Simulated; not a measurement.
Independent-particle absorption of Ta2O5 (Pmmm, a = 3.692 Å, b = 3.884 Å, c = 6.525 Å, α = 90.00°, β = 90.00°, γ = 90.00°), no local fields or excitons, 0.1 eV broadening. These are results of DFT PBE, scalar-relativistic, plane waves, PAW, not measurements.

Plane waves to 420 eV, a k mesh through Γ of 10×10×6 on the computed 7-atom cell and Gaussian smearing (0.02 eV); no spin polarisation. The spectrum is summed on a 15×15×9 mesh.

```yaml
crystal:
  lattice:
    - [3.69210, 0.00000, 0.00000]
    - [0.00000, 3.88430, 0.00000]
    - [0.00000, 0.00000, 6.52543]
  atoms:
    - { symbol: Ta, position: [0.50000, 0.00000, 0.50000] }
    - { symbol: Ta, position: [0.00000, 0.00000, 0.00000] }
    - { symbol: O, position: [0.00000, 0.00000, 0.32034] }
    - { symbol: O, position: [0.00000, 0.00000, 0.67966] }
    - { symbol: O, position: [0.50000, 0.50000, 0.50000] }
    - { symbol: O, position: [0.50000, 0.00000, 0.00000] }
    - { symbol: O, position: [0.00000, 0.50000, 0.00000] }
```

(photon energy (eV), ε2,xx): (0.0, 0.00), (0.4, 0.00), (0.8, 0.02), (1.2, 0.11), (1.6, 0.46), (2.0, 0.69), (2.4, 1.05), (2.8, 2.41), (3.2, 3.91), (3.6, 5.21), (4.0, 6.21), (4.4, 5.94), (4.8, 5.76), (5.2, 6.14), (5.6, 14.33), (6.0, 11.80), (6.4, 7.51), (6.8, 5.84), (7.2, 3.62), (7.6, 3.46), (8.0, 3.21), (8.4, 2.80), (8.8, 2.32), (9.2, 2.55), (9.6, 2.57), (10.0, 2.07), (10.4, 2.99), (10.8, 3.14), (11.2, 2.44), (11.6, 2.19), (12.0, 2.11), (12.4, 2.47), (12.8, 2.10), (13.2, 1.59), (13.6, 1.48), (14.0, 1.41)

The strongest peak lies near 5.6 eV. ε∞ (xx, yy, zz) = 7.0, 7.7, 5.3.

Cost: 1 run of about 8 core-minutes, on Arm Neoverse V2 (shared hosts).